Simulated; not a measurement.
# SnAs (Fm-3m): equation of state, part 2 of 2

Aim: the bulk modulus of SnAs (Fm-3m) from energies at several volumes around the relaxed one.

DFT PBE, scalar-relativistic, plane waves, PAW.

## 4. At 0.960 of the relaxed volume

The COD entry's cell or inner coordinates are ideal or old and differ from later refinements, so a difference from it is no clean test against experiment.

File input.yaml:

```yaml
crystal:
  lattice:
    - [0.0, 2.8632755591, 2.8632755591]
    - [2.8632755591, 0.0, 2.8632755591]
    - [2.8632755591, 2.8632755591, 0.0]
  atoms:
    - { symbol: Sn, position: [0.0, 0.0, 0.0] }
    - { symbol: As, position: [0.5, 0.5, 0.5] }
basis:
  ecutwfc: 420
  ecutrho_ratio: 4
kpoints:
  mp_grid: { grid: [14, 14, 14] }
hamiltonian:
  xc: pbe
scf:
  occupations: { method: gaussian, width: 0.05 }
output:
  forces: true
  stress: true
  eigenvalues: true
```

The run is started by

```bash
$ dft run input.yaml --threads 1 --pin off --max-ram 2560MiB --backend cpu --events-out ev --progress --plain --runs-dir out
```

Output:

```text
Warning: RAYON_NUM_THREADS=1 ignored (pool sized by the plan → 1); use --threads N
Engine: dft, aarch64-unknown-linux-gnu
Pseudopotentials: kind: paw
Pseudopotential: Sn, paw, valence charge 14, recommended cutoff 420 eV (normal), Sn.paw
Pseudopotential: As, paw, valence charge 15, recommended cutoff 420 eV (normal), As.paw
Functional definition: PBE
  parameter kappa = 0.804
  parameter beta = 0.06672455060314922
  exchange = pbe_x(kappa = kappa, mu = beta*pi^2/3)
  correlation = pbe_c(beta = beta)
Crystal: 2 atoms, lattice volume = 46.948 Å³
Basis set: ecut = 420 eV, 941 PW (Γ), exchange–correlation on 60×60×60 points (8 copies of the dense FFT grid, shifted against one another)
Bands: 19, of which v1, the nominal top of the filled ones, is band 15 counted from 1 (14 counted from 0)
Symmetry: 48 space group operations
Space group: Fm-3m (ITA 225), of the structure as read, at distance tolerance 3.6e-5 Å
k-points: 104 of 2744
Non-local potential: Sn, projectors of the file, l = 0: 2, l = 1: 2, l = 2: 2, l = 3: 2
Non-local potential: As, projectors of the file, l = 0: 2, l = 1: 2, l = 2: 3, l = 3: 1
PAW form: soft (Blöchl's): semilocal exchange-correlation on the pseudo side does not see the compensation charge
PAW one-centre angular grid: Sn, 590 points (default); XC on 64 Gauss nodes
PAW one-centre angular grid: As, 590 points (default); XC on 64 Gauss nodes
Initial density: superposition of atomic densities (neutral atoms: chi_scale 0, normalization atom), corrected by the library's trained network
Initial wavefunctions: pseudopotential atomic-orbital guess
Functional: x = pbe(κ = 0.804, μ = 0.2195149727645171), c = pbe(β = 0.06672455060314922)
SCF iter   1: F=—  HF=-10880.457880 eV  |F-HF|=—  |Δ(HF+E_count)|=         —  Δρ=1.24e-3  dr2=1.02e-3  ethr=1.77e-3  ⟨swp⟩=6.0  Hψ=9704  notcnv=0
preconditioner: auto → none  [insulator: Δε(μ)=0.092 eV  Ē_g=18.404 eV  σ=0.050 eV  W_gap=0.62  n_scr=14 (ndim 8)  ℏωp=23.6 eV  f_vac=0.000  D(μ)=0.32/eV (n_scr^D=0)  ε∞_Penn≈2.6]
SCF iter   2: F=—  HF=-10880.456942 eV  |F-HF|=—  |Δ(HF+E_count)|=   9.38e-4  Δρ=4.89e-4  dr2=1.18e-4  ethr=3.51e-6  ⟨swp⟩=2.1  Hψ=3875  notcnv=0
SCF iter   3: F=—  HF=-10880.456912 eV  |F-HF|=—  |Δ(HF+E_count)|=   3.00e-5  Δρ=2.12e-4  dr2=1.72e-5  ethr=4.06e-7  ⟨swp⟩=2.0  Hψ=2908  notcnv=0
SCF iter   4: F=—  HF=-10880.456933 eV  |F-HF|=—  |Δ(HF+E_count)|=   2.06e-5  Δρ=8.30e-5  dr2=1.88e-6  ethr=5.92e-8  ⟨swp⟩=2.0  Hψ=2923  notcnv=0
SCF iter   5: F=—  HF=-10880.456933 eV  |F-HF|=—  |Δ(HF+E_count)|=   5.56e-8  Δρ=1.85e-5  dr2=2.89e-7  ethr=6.47e-9  ⟨swp⟩=2.0  Hψ=3443  notcnv=0
SCF iter   6: F=-10880.456933 eV  HF=-10880.456933 eV  |F-HF|=2.63e-8  |Δ(HF+E_count)|=   1.55e-8  Δρ=8.30e-6  dr2=2.39e-8  ethr=3.45e-10  ⟨swp⟩=6.8  Hψ=9344  notcnv=0
SCF 1 converged in 6 iterations: F = -10880.456933 eV  dr2 = 2.39e-8
SCF converged after 6 iterations
Free energy (F): -10880.456933 eV
Harris-Foulkes:  -10880.456933 eV  (|F-HF|=2.63e-8)
Internal energy: -10880.456538 eV  (E = F + TS)
E sigma→0 (E₀):  -10880.456735 eV
Entropy (-TS):   -0.000395 eV (-0.197 meV/atom)
Fermi energy:    11.072732 eV
--- Per-component energies (eV) ---
  E_band       = -298.253575
  E_kinetic    = 290.047037
  E_local      = -2476.913282  (includes V_loc(G=0)·N_el)
  E_nonlocal   = -702.905112
  E_hartree    = 1445.243236
  E_xc         = -462.179553
  E_vxc        = -175.860126  (∫ρ·V_xc dr)
  E_paw        = -5971.494545  (= ΣΔE_a)
  E_vpaw       = -123.117571  (= ΣTr[D̂ρ^β])
  E_aug_tail   = 0.000009  (compensation charges beyond the density's cutoff)
  E_ewald      = -3002.254328
  E_smearing   = -0.000395  (= −TS)
  E_closure    = 0.000000  (closes the sum)
  Σ components = -10880.456933   (vs F -10880.456933, Δ=0.00e0)
--- Forces (eV/Å), atoms counted from 1 ---
  atom   1  Sn    -0.00000000     0.00000000    -0.00000000
  atom   2  As     0.00000000    -0.00000000    -0.00000000
  max |Σ_I F_I| component: 4.54e-30 eV/Å
--- Stress (GPa, compression-positive) ---
        2.842426       0.000000       0.000000
       -0.000000       2.842426       0.000000
       -0.000000       0.000000       2.842426
  P = ⅓ Tr σ = 2.8424 GPa (28.424 kbar)
--- Band table (eV; the first three rows and the last of 104) ---
  k-point 0: bands = ["-24.4428", "-24.4428", "-24.4367", "-24.4367", "-24.4367", "-10.4969", "-10.4969", "-10.4889", "-10.4889", "-10.4889", "-2.0991", "8.4067", "9.9727", "9.9727", "9.9727", "16.5599", "16.5599", "16.5599", "17.1099"]
  k-point 1: bands = ["-24.4428", "-24.4428", "-24.4367", "-24.4367", "-24.4367", "-10.4974", "-10.4974", "-10.4887", "-10.4881", "-10.4881", "-2.0381", "7.8428", "9.9792", "9.9792", "10.4201", "16.1261", "16.1378", "16.1378", "17.1437"]
  k-point 2: bands = ["-24.4427", "-24.4427", "-24.4366", "-24.4365", "-24.4365", "-10.4994", "-10.4994", "-10.4883", "-10.4853", "-10.4853", "-1.8568", "6.8222", "10.0028", "10.0028", "11.0795", "15.3238", "15.3238", "15.4283", "17.1547"]
  k-point 103: bands = ["-24.4430", "-24.4421", "-24.4364", "-24.4359", "-24.4351", "-10.5323", "-10.4960", "-10.4848", "-10.4748", "-10.4568", "0.7024", "4.0792", "6.0097", "6.5280", "11.4700", "13.7896", "16.3711", "17.7762", "19.5615"]
```

It took 4.6 s on 1 thread of Arm Neoverse V1, shared host; peak memory 0.37 GiB.

In short: volume 23.474 Å³/atom, pressure 2.84 GPa, metallic.

## 5. Scaling the volume by 1.040

input.yaml: that of step 4 with these lines changed.

```diff
@@ -2,5 +2,5 @@
   lattice:
-    - [0.0, 2.8632755591, 2.8632755591]
-    - [2.8632755591, 0.0, 2.8632755591]
-    - [2.8632755591, 2.8632755591, 0.0]
+    - [0.0, 2.9406986008, 2.9406986008]
+    - [2.9406986008, 0.0, 2.9406986008]
+    - [2.9406986008, 2.9406986008, 0.0]
   atoms:
```

The run is started by

```bash
$ dft run input.yaml --threads 1 --pin off --max-ram 2560MiB --backend cpu --events-out ev --progress --plain --runs-dir out
```

Output:

```text
Warning: RAYON_NUM_THREADS=1 ignored (pool sized by the plan → 1); use --threads N
[... 9 set-up lines as earlier in the session ...]
Crystal: 2 atoms, lattice volume = 50.861 Å³
Basis set: ecut = 420 eV, 965 PW (Γ), exchange–correlation on 60×60×60 points (8 copies of the dense FFT grid, shifted against one another)
Bands: 19, of which v1, the nominal top of the filled ones, is band 15 counted from 1 (14 counted from 0)
[... 2 set-up lines as earlier in the session ...]
k-points: 104 of 2744
[... 8 set-up lines as earlier in the session ...]
SCF iter   1: F=—  HF=-10880.460319 eV  |F-HF|=—  |Δ(HF+E_count)|=         —  Δρ=1.35e-3  dr2=1.60e-3  ethr=1.77e-3  ⟨swp⟩=6.0  Hψ=9784  notcnv=0
preconditioner: auto → none  [insulator: Δε(μ)=0.101 eV  Ē_g=18.034 eV  σ=0.050 eV  W_gap=0.84  n_scr=14 (ndim 8)  ℏωp=22.7 eV  f_vac=0.003  D(μ)=0.15/eV (n_scr^D=0)  ε∞_Penn≈2.6]
SCF iter   2: F=—  HF=-10880.459035 eV  |F-HF|=—  |Δ(HF+E_count)|=   1.28e-3  Δρ=6.31e-4  dr2=3.65e-4  ethr=5.52e-6  ⟨swp⟩=2.8  Hψ=4315  notcnv=0
SCF iter   3: F=—  HF=-10880.459018 eV  |F-HF|=—  |Δ(HF+E_count)|=   1.61e-5  Δρ=3.57e-4  dr2=5.20e-5  ethr=1.26e-6  ⟨swp⟩=2.0  Hψ=3443  notcnv=0
SCF iter   4: F=—  HF=-10880.458975 eV  |F-HF|=—  |Δ(HF+E_count)|=   4.38e-5  Δρ=1.11e-4  dr2=4.58e-6  ethr=1.79e-7  ⟨swp⟩=2.0  Hψ=3383  notcnv=0
SCF iter   5: F=—  HF=-10880.458973 eV  |F-HF|=—  |Δ(HF+E_count)|=   1.94e-6  Δρ=1.74e-5  dr2=1.18e-7  ethr=1.58e-8  ⟨swp⟩=2.0  Hψ=3443  notcnv=0
SCF iter   6: F=-10880.458973 eV  HF=-10880.458973 eV  |F-HF|=5.76e-8  |Δ(HF+E_count)|=   1.17e-8  Δρ=8.62e-6  dr2=3.16e-8  ethr=3.45e-10  ⟨swp⟩=5.7  Hψ=7983  notcnv=0
SCF 1 converged in 6 iterations: F = -10880.458973 eV  dr2 = 3.16e-8
SCF converged after 6 iterations
Free energy (F): -10880.458973 eV
Harris-Foulkes:  -10880.458973 eV  (|F-HF|=5.76e-8)
Internal energy: -10880.458785 eV  (E = F + TS)
E sigma→0 (E₀):  -10880.458879 eV
Entropy (-TS):   -0.000187 eV (-0.094 meV/atom)
Fermi energy:    9.778062 eV
--- Per-component energies (eV) ---
  E_band       = -330.640677
  E_kinetic    = 287.623224
  E_local      = -2600.848055  (includes V_loc(G=0)·N_el)
  E_nonlocal   = -703.138412
  E_hartree    = 1491.282319
  E_xc         = -461.101402
  E_vxc        = -174.356762  (∫ρ·V_xc dr)
  E_paw        = -5971.065826  (= ΣΔE_a)
  E_vpaw       = -122.498083  (= ΣTr[D̂ρ^β])
  E_aug_tail   = 0.000007  (compensation charges beyond the density's cutoff)
  E_ewald      = -2923.210640
  E_smearing   = -0.000187  (= −TS)
  E_closure    = -0.000000  (closes the sum)
  Σ components = -10880.458973   (vs F -10880.458973, Δ=0.00e0)
--- Forces (eV/Å), atoms counted from 1 ---
  atom   1  Sn    -0.00000000     0.00000000    -0.00000000
  atom   2  As     0.00000000    -0.00000000    -0.00000000
  max |Σ_I F_I| component: 3.16e-30 eV/Å
--- Stress (GPa, compression-positive) ---
       -2.293846      -0.000000      -0.000000
        0.000000      -2.293846       0.000000
        0.000000       0.000000      -2.293846
  P = ⅓ Tr σ = -2.2938 GPa (-22.938 kbar)
--- Band table (eV; the first three rows and the last of 104) ---
  k-point 0: bands = ["-25.6069", "-25.6069", "-25.6027", "-25.6027", "-25.6027", "-11.6797", "-11.6797", "-11.6752", "-11.6752", "-11.6752", "-2.7293", "6.6478", "8.8514", "8.8514", "8.8514", "14.9769", "14.9769", "14.9769", "15.8984"]
  k-point 1: bands = ["-25.6069", "-25.6069", "-25.6026", "-25.6026", "-25.6026", "-11.6801", "-11.6801", "-11.6750", "-11.6745", "-11.6745", "-2.6739", "6.2621", "8.8581", "8.8581", "9.1370", "14.6196", "14.6196", "14.6242", "15.8852"]
  k-point 2: bands = ["-25.6069", "-25.6069", "-25.6026", "-25.6025", "-25.6025", "-11.6815", "-11.6815", "-11.6746", "-11.6725", "-11.6725", "-2.5095", "5.4424", "8.8820", "8.8820", "9.6521", "13.8882", "13.8882", "13.9579", "15.8925"]
  k-point 103: bands = ["-25.6070", "-25.6065", "-25.6024", "-25.6021", "-25.6016", "-11.7034", "-11.6786", "-11.6719", "-11.6648", "-11.6519", "-0.3228", "3.0616", "5.2501", "5.7259", "10.1387", "12.3483", "15.1489", "16.3705", "17.6971"]
```

Run time: 4.7 s. Hardware: 1 thread of Arm Neoverse V1, shared host; peak memory 0.37 GiB.

Read off: volume 25.430 Å³/atom, pressure -2.29 GPa, a metal on this mesh.

## 6. The fit

Energies have the smearing extrapolated to zero and count from the lowest point.

```
volume (Å³/atom)  energy (meV/atom)  pressure (GPa)  gap (eV)
          23.474               8.38            2.84     metal
          23.963               2.00            1.34     metal
          24.452               0.00           -0.01     metal
          24.941               1.91           -1.22     metal
          25.430               7.31           -2.29     metal
```

volume (Å³/atom), energy (meV/atom) and a bar:
```
    23.47        8.4 ##############################
    23.96        2.0 #######
    24.45        0.0 
    24.94        1.9 #######
    25.43        7.3 ##########################
```

## 7. What came out

This closing draws on all 2 parts.

| quantity | value |
| --- | --- |
| V0 | 24.449 Å³/atom |
| B0 | 64 GPa |
| B0′ | 4.6 |
| scatter of the fit | 0.001 meV/atom |

In words: The fitted minimum lies at 24.45 Å³/atom, and the bulk modulus is 64 GPa. One per cent of compression takes about 0.64 GPa. These are values at 0 K without zero-point motion. Spin–orbit coupling is left out, though the cell holds Sn; it can open a gap where p bands cross.
